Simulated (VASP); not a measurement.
The system is Tl2S.

```xyz
3
Lattice="4.0500 0.0000 0.0000 -2.0250 3.5074 0.0000 0.0000 0.0000 6.0633" Properties=species:S:1:pos:R:3 pbc="T T T"
Tl    0.0000    2.3383    4.4008
Tl    2.0250    1.1691    1.6626
S     0.0000    0.0000    0.0000
```

The cell comes from a database or a generator and needn't be the stable form of this composition.

```yaml
Program: VASP 6.6.1
Task: relaxation of cell and atoms
Functional: PBE
Potentials_or_basis: VASP PAW PBE potentials, release 64 (Tl_d, S)
Cutoff: 600 eV
k_mesh: 6 × 6 × 4
Occupations: gaussian, width 0.1 eV
Spin: no spin polarisation
```

At the start: pressure 3.5 GPa; volume 28.71 Å³/atom.

Where does the relaxation end?

Over 8 steps the energy falls by 39.5 meV/atom and the volume is 32.67 Å³/atom (+13.8 %); space group P-3m1 (No. 164, to 0.05 Å).

The path:
```csv
step,energy change (eV),largest force (eV/Å),pressure (GPa),volume (Å³)
1,0.0000,0.1642,3.52,86.13
2,-0.0912,0.2663,0.30,94.23
3,-0.0918,0.2999,0.04,95.05
4,-0.1031,0.2335,0.00,95.84
5,-0.1178,0.0664,-0.10,98.07
6,-0.1180,0.0481,-0.09,98.35
7,-0.1180,0.0429,-0.09,98.44
8,-0.1185,0.0134,0.05,98.00
```

Final structure:
```xyz
3
Lattice="4.2956 0.0000 0.0000 -2.1478 3.7201 0.0000 0.0000 0.0000 6.1327" Properties=species:S:1:pos:R:3 pbc="T T T"
Tl    0.0000    2.4801    4.5060
Tl    2.1478    1.2400    1.6267
S     0.0000    0.0000    0.0000
```

Caveat: this functional lacks dispersion, which binds the layers, so the pressure and a relaxed spacing across them are unreliable; the volume moved by +14 % from the deposited cell, more than functionals usually miss.

Time and hardware: the PBE cell relaxation behind this (3 atoms in its input) took 2.7 min of wall time on one MPI rank of Intel Xeon Platinum 8488C (Sapphire Rapids). Command: `mpirun -np 1 vasp_std > vasp.out`. The host was shared with other jobs, which can slow a run.
